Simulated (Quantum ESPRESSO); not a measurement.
# TiTeSe: equation of state with PBE

The system is TiTeSe.

```
Te Se Ti
1.0
     3.68513    0.00000    0.00000
    -1.84256    3.19141    0.00000
     0.00000    0.00000    6.63475
Te Se Ti
1 1 1
Direct
  0.66667 0.33333 0.25167
  0.33333 0.66667 0.76962
  0.00000 0.00000 0.97872
```

The cell comes from a database or a generator and needn't be the stable form of this composition.

```yaml
Program: Quantum ESPRESSO 7.5
Task: equation of state
Functional: PBE
Potentials_or_basis: SSSP 1.3 efficiency PBE
Cutoff: 748 eV
Density_cutoff: 5987 eV
k_mesh: 8 × 8 × 4
Occupations: fermi-dirac, width 0.05 eV
Spin: no spin polarisation
Mixing_beta: 0.5
Most_SCF_iterations: 120
SCF_threshold: 6e-10 Ry
```

- Equilibrium volume: 26.19 Å³/atom
- Bulk modulus at fixed shape and positions: 66 GPa
- Pressure derivative of the bulk modulus: 4.2

Energy against volume, from the lowest point:
```csv
volume (Å³/atom),energy (meV/atom)
24.449,26.38
24.970,12.36
25.490,3.75
26.010,0.00
26.530,0.65
27.050,5.27
27.571,13.47
```

All runs of the series together: 6.5 min on 1 thread of Arm Neoverse V2, with other jobs on the host.

Caveat: the cell was scaled at fixed shape and fractional positions, which overstates the stiffness of a crystal with free parameters, most of all of layers and chains; this functional lacks dispersion, which binds the layers, so the pressure and a relaxed spacing across them are unreliable. Spin-orbit coupling is left out, which matters for the levels of Te.
